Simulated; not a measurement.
The system is HfB.

```
Hf B
1.0
     0.00000    2.31000    2.31000
     2.31000    0.00000    2.31000
     2.31000    2.31000    0.00000
Hf B
1 1
Direct
  0.50000 0.50000 0.50000
  0.00000 0.00000 0.00000
```

Base run:

* Program: an electronic-structure code
* Functional: PBE
* Potentials or basis: all-electron LAPW, scalar-relativistic
* Cutoff: 282 eV
* Density cutoff: 1128 eV
* Basis error allowed: 0.001 eV/atom
* k mesh: 10 × 10 × 10
* Occupations: fermi-dirac, width 0.05 eV
* Spin: no spin polarisation

Its results: pressure 29.6 GPa.

Question: After a change of settings the same cell gave: pressure 28.9 GPa. Which change was it?
A. functional from PBE to r2SCAN
B. functional from PBE to LDA
C. functional from PBE to PBEsol; potentials or basis from all-electron LAPW, scalar-relativistic to all-electron PAW datasets made for the crystal
D. functional from PBE to PBEsol; k mesh from 10 × 10 × 10 to 8 × 8 × 8

Answer: A.

Caveats: the pressure on the cell as given is tens of GPa.

Not every run made on this cell is shown here.

Run times: 6 timed runs behind this (inputs of 2 atoms) needed 8.9 to 16 s of wall time each (median 12 s), on one thread of various AMD EPYC, Arm Neoverse and Intel Xeon processors. The hosts were shared with other jobs. The program was a development build.
